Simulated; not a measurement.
# TaRu (Cmmm): reference runs

Reference runs on TaRu: the cell as given and a disturbed copy.

All numbers are computed with an electronic-structure code; they aren't measurements. Logs are shortened: lines on timing, memory, paths and dates and some standing lists are left out, and cuts for length are marked.

## (1) The crystal as given

It takes space group Cmmm (No. 65, orthorhombic). The conventional cell has a = 3.308 Å, b = 4.683 Å, c = 4.162 Å, α = 90.00°, β = 90.00°, γ = 90.00°. Ta (site symmetry mmm) is surrounded by 4 Ru at 2.66 Å and 4 Ta at 2.87 Å. Ru (site symmetry mmm) has 4 Ta at 2.66 Å and 4 Ru at 2.87 Å as nearest neighbours.

The cell comes from a database or a generator and needn't be the stable form of this composition.

## (2) Single point, PBEsol

Contents of input.yaml:

```yaml
crystal:
  lattice:
    - [1.654122, -2.341613, 0.0]
    - [1.654122, 2.341613, 0.0]
    - [0.0, 0.0, 4.162423]
  atoms:
    - { symbol: Ta, position: [0.5, 0.5, 0.5] }
    - { symbol: Ru, position: [0.0, 0.0, 0.0] }
hamiltonian:
  xc: pbesol
  pseudopotentials: { kind: paw }
kpoints:
  mp_grid: { grid: [10, 10, 7] }
scf:
  occupations: { method: fermi_dirac, width: 0.05 }
output:
  forces: true
  stress: true
  eigenvalues: true
  write_density: true
  write_potential: true
  elf: true
  volumetric_format: npy
```

Potentials or basis: built-in PAW.

On the command line:

```console
$ dft run input.yaml --threads 2 --pin off --max-ram 5632MiB --backend cpu --events-out ev --progress --plain --runs-dir out
```

What it wrote:

```text
Warning: RAYON_NUM_THREADS=2 ignored (pool sized by the plan → 2); use --threads N
Engine: dft, aarch64-unknown-linux-gnu
Pseudopotentials: kind: paw
Pseudopotential: Ta, paw, valence charge 13, recommended cutoff 420 eV (normal), Ta.paw
Pseudopotential: Ru, paw, valence charge 16, recommended cutoff 420 eV (normal), Ru.paw
Functional definition: PBEsol
  exchange = pbesol_x
  correlation = pbesol_c
Crystal: 2 atoms, lattice volume = 32.245 Å³
Basis set: ecut = 420 eV, 627 PW (Γ), exchange–correlation on 40×40×60 points (8 copies of the dense FFT grid, shifted against one another)
Bands: 19, of which v1, the nominal top of the filled ones, is band 15 counted from 1 (14 counted from 0)
Symmetry: 8 space group operations
Space group: Cmmm (ITA 65), of the structure as read, at distance tolerance 3.2e-5 Å
k-points: 124 of 700
Non-local potential: Ta, projectors of the file, l = 0: 3, l = 1: 2, l = 2: 2, l = 3: 1
Non-local potential: Ru, projectors of the file, l = 0: 3, l = 1: 2, l = 2: 2, l = 3: 1
PAW form: soft (Blöchl's): semilocal exchange-correlation on the pseudo side does not see the compensation charge
PAW frozen core: Ta, regenerated for the run's functional, and the local potential with it (the file was generated under x = pbe(κ = 0.804, μ = 0.2195149727645171), c = pbe(β = 0.06672455060314922))
PAW frozen core: Ru, regenerated for the run's functional, and the local potential with it (the file was generated under x = pbe(κ = 0.804, μ = 0.2195149727645171), c = pbe(β = 0.06672455060314922))
PAW one-centre angular grid: Ta, 590 points (default); XC on 64 Gauss nodes
PAW one-centre angular grid: Ru, 590 points (default); XC on 64 Gauss nodes
Initial density: superposition of atomic densities (neutral atoms: chi_scale 0, normalization atom), corrected by the library's trained network
Initial wavefunctions: pseudopotential atomic-orbital guess
Functional: x = pbesol(κ = 0.804, μ = 0.12345679012345678), c = pbesol(β = 0.046)
SCF iter   1: F=—  HF=-15623.213935 eV  |F-HF|=—  |Δ(HF+E_count)|=         —  Δρ=1.74e-2  dr2=1.80e-1  ethr=1.77e-3  ⟨swp⟩=5.6  Hψ=10152  notcnv=0
preconditioner: auto → none  [metal: Δε(μ)=0.003 eV  Ē_g=5.442 eV  σ=0.050 eV  W_gap=0.01  n_scr=6 (ndim 8)  ℏωp=23.6 eV  f_vac=0.000  D(μ)=2.24/eV (n_scr^D=22)  sad-step TF]
SCF iter   2: F=—  HF=-15623.206571 eV  |F-HF|=—  |Δ(HF+E_count)|=   7.36e-3  Δρ=1.20e-2  dr2=1.01e-1  ethr=6.21e-4  ⟨swp⟩=1.1  Hψ=3355  notcnv=0
SCF iter   3: F=—  HF=-15623.197212 eV  |F-HF|=—  |Δ(HF+E_count)|=   9.36e-3  Δρ=2.73e-3  dr2=2.57e-3  ethr=3.50e-4  ⟨swp⟩=1.8  Hψ=2575  notcnv=0
SCF iter   4: F=—  HF=-15623.196848 eV  |F-HF|=—  |Δ(HF+E_count)|=   3.64e-4  Δρ=6.85e-4  dr2=5.46e-5  ethr=8.85e-6  ⟨swp⟩=2.4  Hψ=3765  notcnv=0
SCF iter   5: F=—  HF=-15623.196846 eV  |F-HF|=—  |Δ(HF+E_count)|=   1.91e-6  Δρ=6.51e-5  dr2=2.14e-6  ethr=1.88e-7  ⟨swp⟩=2.2  Hψ=3923  notcnv=0
SCF iter   6: F=—  HF=-15623.196846 eV  |F-HF|=—  |Δ(HF+E_count)|=   3.70e-7  Δρ=2.63e-5  dr2=1.82e-7  ethr=7.37e-9  ⟨swp⟩=2.0  Hψ=3596  notcnv=0
SCF iter   7: F=-15623.196846 eV  HF=-15623.196846 eV  |F-HF|=1.23e-9  |Δ(HF+E_count)|=   5.06e-8  Δρ=4.54e-6  dr2=3.04e-9  ethr=3.45e-10  ⟨swp⟩=8.1  Hψ=13353  notcnv=0
SCF 1 converged in 7 iterations: F = -15623.196846 eV  dr2 = 3.04e-9
SCF converged after 7 iterations
Free energy (F): -15623.196846 eV
Harris-Foulkes:  -15623.196846 eV  (|F-HF|=1.23e-9)
Internal energy: -15623.177115 eV  (E = F + TS)
E sigma→0 (E₀):  -15623.186980 eV
Entropy (-TS):   -0.019731 eV (-9.865 meV/atom)
Fermi energy:    20.389789 eV
--- Per-component energies (eV) ---
  E_band       = -188.919251
  E_kinetic    = 879.047966
  E_local      = -1973.635364  (includes V_loc(G=0)·N_el)
  E_nonlocal   = 362.658899
  E_hartree    = 661.300444
  E_xc         = -405.876545
  E_vxc        = -441.708465  (∫ρ·V_xc dr)
  E_paw        = -11672.165800  (= ΣΔE_a)
  E_vpaw       = -337.884592  (= ΣTr[D̂ρ^β])
  E_aug_tail   = -0.000049  (compensation charges beyond the density's cutoff)
  E_ewald      = -3474.973610
  E_core_change = 0.466942  (= ΣΔE_core)
  E_smearing   = -0.019731  (= −TS)
  E_closure    = 0.000000  (closes the sum)
  Σ components = -15623.196846   (vs F -15623.196846, Δ=0.00e0)
--- Forces (eV/Å), atoms counted from 1 ---
  atom   1  Ta     0.00000000    -0.00000000     0.00000000
  atom   2  Ru     0.00000000     0.00000000     0.00000000
  max |Σ_I F_I| component: 7.22e-30 eV/Å
--- Stress (GPa, compression-positive) ---
       -7.715665       0.000000       0.000000
        0.000000     -10.144867      -0.000000
        0.000000      -0.000000      -8.346412
  P = ⅓ Tr σ = -8.7356 GPa (-87.356 kbar)
--- Band table (eV; the first three rows and the last of 124) ---
  k-point 0: bands = ["-52.2001", "-47.4490", "-22.3270", "-22.1165", "-21.9456", "-14.0167", "-13.5920", "-13.4496", "12.1778", "14.9413", "16.7518", "17.7294", "18.7877", "20.0599", "20.0855", "21.3781", "22.8594", "23.9267", "24.1101"]
  k-point 1: bands = ["-52.1998", "-47.4495", "-22.3214", "-22.1157", "-21.9456", "-14.0323", "-13.5955", "-13.4495", "12.4325", "15.0505", "16.8413", "17.9466", "18.8682", "19.9179", "20.0286", "20.8194", "22.5302", "23.7171", "24.0119"]
  k-point 2: bands = ["-52.1992", "-47.4508", "-22.3089", "-22.1140", "-21.9455", "-14.0674", "-13.6034", "-13.4492", "13.1345", "15.2696", "17.0797", "18.5426", "19.0600", "19.5107", "19.6881", "19.9599", "21.6285", "23.3085", "23.8083"]
  k-point 123: bands = ["-52.1471", "-47.3534", "-22.3140", "-22.2672", "-22.2386", "-14.4289", "-14.0134", "-13.9185", "16.2057", "16.5482", "16.5689", "17.7428", "18.1150", "19.5031", "20.8506", "21.5424", "22.2828", "26.8349", "26.9920"]
```

Wall time 2.2 s (2 threads of Arm Neoverse V2, shared host); peak memory 0.35 GiB.

Results:

* Free energy: -15623.1968 eV
* Pressure: -8.7 GPa
* Band gap on the k mesh: none (metal or under the smearing width)

Caveat: the PAW data sets come from PBE, with cores solved anew for the run's functional, which leaves a small shift of forces and pressure. The run has no spin-orbit coupling, so splittings on Ta are missing.

## (3) Single point, PBEsol (atoms moved at random, drawn with an rms of 0.05 Å)

Contents of input.yaml:

```yaml
crystal:
  lattice:
    - [1.654122, -2.341613, 0.0]
    - [1.654122, 2.341613, 0.0]
    - [0.0, 0.0, 4.162423]
  atoms:
    - { symbol: Ta, position: [0.508285, 0.509398, 0.495954] }
    - { symbol: Ru, position: [0.010428, -0.022121, -0.013838] }
hamiltonian:
  xc: pbesol
  pseudopotentials: { kind: paw }
kpoints:
  mp_grid: { grid: [10, 10, 7] }
scf:
  occupations: { method: fermi_dirac, width: 0.05 }
output:
  forces: true
  stress: true
  eigenvalues: true
```

Potentials or basis: built-in PAW.

On the command line:

```console
$ dft run input.yaml --threads 2 --pin off --max-ram 5632MiB --backend cpu --events-out ev --progress --plain --runs-dir out
```

What it wrote:

```text
Warning: RAYON_NUM_THREADS=2 ignored (pool sized by the plan → 2); use --threads N
[... 7 set-up lines as earlier in the session ...]
Crystal: 2 atoms, lattice volume = 32.245 Å³
Basis set: ecut = 420 eV, 627 PW (Γ), exchange–correlation on 40×40×60 points (8 copies of the dense FFT grid, shifted against one another)
Bands: 19, of which v1, the nominal top of the filled ones, is band 15 counted from 1 (14 counted from 0)
Symmetry: 1 space group operations
Space group: P1 (ITA 1), of the structure as read, at distance tolerance 3.2e-5 Å
k-points: 352 of 700 (time reversal used)
[... 10 set-up lines as earlier in the session ...]
SCF iter   1: F=—  HF=-15623.190234 eV  |F-HF|=—  |Δ(HF+E_count)|=         —  Δρ=1.75e-2  dr2=1.81e-1  ethr=1.77e-3  ⟨swp⟩=5.6  Hψ=28538  notcnv=0
preconditioner: auto → none  [metal: Δε(μ)=0.009 eV  Ē_g=5.445 eV  σ=0.050 eV  W_gap=0.04  n_scr=6 (ndim 8)  ℏωp=23.6 eV  f_vac=0.000  D(μ)=2.24/eV (n_scr^D=22)  sad-step TF]
SCF iter   2: F=—  HF=-15623.182867 eV  |F-HF|=—  |Δ(HF+E_count)|=   7.37e-3  Δρ=1.20e-2  dr2=1.02e-1  ethr=6.25e-4  ⟨swp⟩=1.1  Hψ=9528  notcnv=0
SCF iter   3: F=—  HF=-15623.173434 eV  |F-HF|=—  |Δ(HF+E_count)|=   9.43e-3  Δρ=2.71e-3  dr2=2.56e-3  ethr=3.53e-4  ⟨swp⟩=1.8  Hψ=7272  notcnv=0
SCF iter   4: F=—  HF=-15623.173085 eV  |F-HF|=—  |Δ(HF+E_count)|=   3.48e-4  Δρ=6.96e-4  dr2=7.61e-5  ethr=8.81e-6  ⟨swp⟩=2.4  Hψ=10589  notcnv=0
SCF iter   5: F=—  HF=-15623.173083 eV  |F-HF|=—  |Δ(HF+E_count)|=   2.79e-6  Δρ=2.18e-4  dr2=4.51e-5  ethr=2.63e-7  ⟨swp⟩=2.4  Hψ=11861  notcnv=0
SCF iter   6: F=—  HF=-15623.173070 eV  |F-HF|=—  |Δ(HF+E_count)|=   1.22e-5  Δρ=5.19e-5  dr2=1.11e-6  ethr=1.56e-7  ⟨swp⟩=2.0  Hψ=9023  notcnv=0
SCF iter   7: F=-15623.173070 eV  HF=-15623.173070 eV  |F-HF|=2.49e-9  |Δ(HF+E_count)|=   2.32e-7  Δρ=1.38e-5  dr2=1.95e-8  ethr=3.45e-10  ⟨swp⟩=3.1  Hψ=27708  notcnv=0
SCF 1 converged in 7 iterations: F = -15623.173070 eV  dr2 = 1.95e-8
SCF converged after 7 iterations
Free energy (F): -15623.173070 eV
Harris-Foulkes:  -15623.173070 eV  (|F-HF|=2.49e-9)
Internal energy: -15623.153179 eV  (E = F + TS)
E sigma→0 (E₀):  -15623.163124 eV
Entropy (-TS):   -0.019891 eV (-9.946 meV/atom)
Fermi energy:    20.386740 eV
--- Per-component energies (eV) ---
  E_band       = -188.865857
  E_kinetic    = 879.205974
  E_local      = -1976.031370  (includes V_loc(G=0)·N_el)
  E_nonlocal   = 362.721988
  E_hartree    = 662.456848
  E_xc         = -405.907532
  E_vxc        = -441.749033  (∫ρ·V_xc dr)
  E_paw        = -11672.197264  (= ΣΔE_a)
  E_vpaw       = -337.925663  (= ΣTr[D̂ρ^β])
  E_aug_tail   = -0.000052  (compensation charges beyond the density's cutoff)
  E_ewald      = -3473.868713
  E_core_change = 0.466942  (= ΣΔE_core)
  E_smearing   = -0.019891  (= −TS)
  E_closure    = -0.000000  (closes the sum)
  Σ components = -15623.173070   (vs F -15623.173070, Δ=0.00e0)
--- Forces (eV/Å), atoms counted from 1 ---
  atom   1  Ta    -0.20238666    -0.28399409    -0.37066345
  atom   2  Ru     0.20239701     0.28399481     0.37077798
  max |Σ_I F_I| component: 1.15e-4 eV/Å
--- Stress (GPa, compression-positive) ---
       -7.418772      -0.086404       0.218420
       -0.086404      -9.786106       0.219478
        0.218420       0.219478      -7.699310
  P = ⅓ Tr σ = -8.3014 GPa (-83.014 kbar)
--- Band table (eV; the first three rows and the last of 352) ---
  k-point 0: bands = ["-52.1969", "-47.4427", "-22.3235", "-22.1150", "-21.9443", "-14.0099", "-13.5883", "-13.4459", "12.1800", "14.9436", "16.7540", "17.7482", "18.8000", "20.0469", "20.0744", "21.3520", "22.8779", "23.9067", "24.1043"]
  k-point 1: bands = ["-52.1966", "-47.4432", "-22.3179", "-22.1143", "-21.9443", "-14.0256", "-13.5917", "-13.4458", "12.4346", "15.0502", "16.8372", "17.9672", "18.8754", "19.8723", "20.0493", "20.8044", "22.5379", "23.7056", "24.0180"]
  k-point 2: bands = ["-52.1959", "-47.4445", "-22.3053", "-22.1127", "-21.9442", "-14.0606", "-13.5992", "-13.4455", "13.1360", "15.2650", "17.0643", "18.5425", "19.0460", "19.4874", "19.6857", "19.9792", "21.6341", "23.3202", "23.8364"]
  k-point 351: bands = ["-52.1439", "-47.3471", "-22.3133", "-22.2666", "-22.2345", "-14.4255", "-14.0092", "-13.9115", "16.1762", "16.3908", "16.7248", "17.7349", "18.1137", "19.5002", "20.8985", "21.5502", "22.3290", "26.8219", "26.9316"]
```

Wall time 7.4 s (2 threads of Arm Neoverse V2, shared host); peak memory 0.49 GiB.

What came out:

| Item | Value |
| --- | --- |
| Free energy | -15623.1731 eV |
| Pressure | -8.3 GPa |
| Largest force | 0.509 eV/Å |
| Band gap on the k mesh | none (metal or under the smearing width) |

Forces on the atoms (eV/Å):
```
Ta  -0.202 -0.284 -0.371
Ru   0.202  0.284  0.371
```

Stress tensor (GPa, compression positive):
```
-7.42 -0.09  0.22
-0.09 -9.79  0.22
 0.22  0.22 -7.70
```

Levels at points of the mesh, in eV from the Fermi level:
```csv
k point,band 13,band 14,band 15,band 16,band 17,band 18
"(0.00, 0.00, 0.00)",-1.59,-0.34,-0.31,0.97,2.49,3.52
"(0.00, -0.50, 0.00)",-1.79,-1.47,-0.76,0.02,2.91,3.42
"(-0.50, 0.00, 0.00)",-1.88,-1.46,-0.74,0.03,2.94,3.45
"(-0.50, -0.50, 0.00)",0.49,1.11,1.89,3.03,4.04,5.24
```

Caveat: the PAW data sets come from PBE, with cores solved anew for the run's functional, which leaves a small shift of forces and pressure.
